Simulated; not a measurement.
**CdAg: enthalpy against pressure**

CdAg, Pm-3m, a = 3.310 Å. The structure is a COD entry; whether it is the stable form wasn't checked. The program: PBEsol, PAW, 420 eV, Γ-centred 12×12×12 mesh on 2 atoms, Gaussian smearing 0.10 eV; no spin polarisation. Cell and atoms are relaxed at each pressure, and no other structure is tried, so the rows at high pressure may lie past a change of phase. y is the enthalpy over the state at zero pressure; there V0 = 18.128 Å³/atom. The pressures are the targets, met within 0.08 GPa.

| P (GPa) | y (eV/atom) |
| --- | --- |
| -1.0 | -0.1138 |
| 0.0 | 0.0000 |
| 1.0 | 0.1126 |
| 4.0 | 0.4440 |
| 12.0 | ? |
| 25.0 | 2.5752 |
| 50.0 | 4.8615 |
| 90.0 | 8.1910 |

Q: Fit y = c1 P + c2 P² + c3 P³ to the other rows, say what c1 and c2 mean, and predict the missing value.

A: Least squares on the rows shown. y = 0.11065 P − 0.00033208 P² + 1.2660×10⁻⁶ P³. Since dH/dP = V, c1 is V0: 0.11065 eV/GPa × 160.2 = 17.726 Å³ against 18.128; c2 = −V0/(2B0) gives B0 = 167 GPa, where a Birch–Murnaghan fit to the volumes of the same runs (not shown) gives 97 GPa: a cubic over this range folds the higher terms into c2. Above P = −c2/(3 c3) = 87 GPa the cubic's slope, the volume, would rise with pressure, so the form fails there. At P = 12.0 the fit asked for gives 1.2822 eV/atom. The run gave 1.2901 eV/atom, so the fit is 0.0079 eV/atom too low, 0.095 % of the span of the series, against an rms of 0.0034 eV/atom on the fitted rows. With a term in P⁴ added, a fit to the same known rows predicts 1.2904 eV/atom, so most of the miss is curvature that the known rows already hold.

The mesh isn't the same in all rows (12×12×12, 14×14×14).

Time and hardware: 8 of the runs behind this (inputs of 2 atoms) took 4.8 to 16 s of wall time each (median 11 s), on one thread of Arm Neoverse V2 or Intel Xeon Platinum 8488C (Sapphire Rapids). Among them: PBEsol cell relaxation, 16 s. Launch command of the longest: `dft run input.yaml --threads 1 --pin off --max-ram 3072MiB --backend cpu --events-out ev --progress --plain --runs-dir out`. The hosts were shared, so the times are rough. The program was a development build.
